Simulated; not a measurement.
This input for SrAuSi₃ was spoiled on purpose:

```yaml
crystal:
  lattice:
    - [-2.2167585492, 2.2167585492, 5.0144809745]
    - [2.2167585492, -2.2167585492, 5.0144809745]
    - [2.2167585492, 2.2167585492, -5.0144809745]
  atoms:
    - { symbol: Au, position: [0.631928631, 0.631928631, 0.0] }
    - { symbol: Si, position: [0.3795831917, 0.3795831917, 0.0] }
    - { symbol: Si, position: [0.256108991, 0.756108991, 0.5] }
    - { symbol: Si, position: [0.756108991, 0.256108991, 0.5] }
    - { symbol: Sr, position: [0.9987712053, 0.9987712053, 0.0] }
basis:
  ecutwfc: 420
  ecutrho_ratio: 4
kpoints:
  mp_grid: { grid: [1, 1, 1] }
hamiltonian:
  xc: pbe
scf:
  occupations: { method: gaussian, width: 0.05 }
  max_iter: 50
output:
  forces: true
  stress: true
```

Launched as:
```sh
dft run input.yaml --threads 4 --pin off --max-ram 7168MiB --backend cpu --events-out ev --progress --plain --runs-dir out
```

Task: What is wrong with it?

Result: One k-point for a small cell. Against the sound input: kpoints.mp_grid.grid: [10, 10, 10] → [1, 1, 1] (the cap on iterations is only a precaution).

What the program printed:

```
SCF iter   1: F=—  HF=-18598.763626 eV  |F-HF|=—  |Δ(HF+E_count)|=         —  Δρ=3.70e-2  dr2=3.57e0
SCF iter   2: F=—  HF=-18598.353589 eV  |F-HF|=—  |Δ(HF+E_count)|=   4.10e-1  Δρ=3.16e-2  dr2=1.52e0
SCF iter   3: F=—  HF=-18598.161713 eV  |F-HF|=—  |Δ(HF+E_count)|=   1.92e-1  Δρ=1.05e-2  dr2=1.72e-1
SCF iter   4: F=—  HF=-18598.133370 eV  |F-HF|=—  |Δ(HF+E_count)|=   2.83e-2  Δρ=1.03e-2  dr2=1.82e-1
SCF iter   5: F=—  HF=-18598.126380 eV  |F-HF|=—  |Δ(HF+E_count)|=   6.99e-3  Δρ=4.18e-3  dr2=1.90e-2
SCF iter   6: F=—  HF=-18598.125425 eV  |F-HF|=—  |Δ(HF+E_count)|=   9.55e-4  Δρ=1.89e-3  dr2=4.11e-3
SCF iter   7: F=—  HF=-18598.125364 eV  |F-HF|=—  |Δ(HF+E_count)|=   6.12e-5  Δρ=2.12e-3  dr2=5.17e-3
SCF iter   8: F=—  HF=-18598.125191 eV  |F-HF|=—  |Δ(HF+E_count)|=   1.72e-4  Δρ=1.20e-3  dr2=2.49e-3
SCF iter   9: F=—  HF=-18598.125093 eV  |F-HF|=—  |Δ(HF+E_count)|=   9.82e-5  Δρ=7.25e-4  dr2=7.91e-4
SCF iter  10: F=—  HF=-18598.125031 eV  |F-HF|=—  |Δ(HF+E_count)|=   6.25e-5  Δρ=1.21e-4  dr2=3.02e-5
SCF iter  11: F=—  HF=-18598.125014 eV  |F-HF|=—  |Δ(HF+E_count)|=   1.63e-5  Δρ=8.58e-6  dr2=1.26e-7
SCF iter  12: F=-18598.125014 eV  HF=-18598.125014 eV  |F-HF|=2.62e-8  |Δ(HF+E_count)|=   4.06e-8  Δρ=4.26e-6  dr2=3.58e-8
```

```
SCF 1 converged in 12 iterations: F = -18598.125014 eV  dr2 = 3.58e-8
SCF converged after 12 iterations
Free energy (F): -18598.125014 eV
E sigma→0 (E₀):  -18598.078484 eV
Entropy (-TS):   -0.093060 eV (-18.612 meV/atom)
Fermi energy:    11.343125 eV
--- Forces (eV/Å), atoms counted from 1 ---
  atom   1  Au     0.00000000     0.00000000    -2.81215042
  atom   2  Si     0.00000000     0.00000000    -0.99290087
  atom   3  Si     0.00000000     0.00000000     2.19661965
  atom   4  Si     0.00000000     0.00000000     2.19661965
  atom   5  Sr     0.00000000     0.00000000    -0.58797147
--- Stress (GPa, compression-positive) ---
        7.419713       0.000000       0.000000
        0.000000       7.419713       0.000000
        0.000000       0.000000       4.288557
  P = ⅓ Tr σ = 6.3760 GPa (63.760 kbar)
```

The run converged all the same; its pressure of 6 GPa shows the fault against the sound run's. Its energy lies 948 meV/atom from the sound one. Run time: 0.41 s on 4 threads of Arm Neoverse V2, on a shared host, peak memory 0.32 GiB. The run before the change (PBE, 420 eV, 10×10×10 mesh) gave:

```tsv
run	P (GPa)	gap on the mesh (eV)	cell moment (μB)	largest force component (eV/Å)
sound	0.0	metal	–	0.004
spoiled	6.4	metal	–	2.812
```

The chain of runs began from a structure of the Materials Project database, expanded in volume; all values here are this work's own. Such entries can be computed or ordered models and not known phases.

Of that run: The cell is a metal with an odd number of electrons, and spin polarisation wasn't tried.
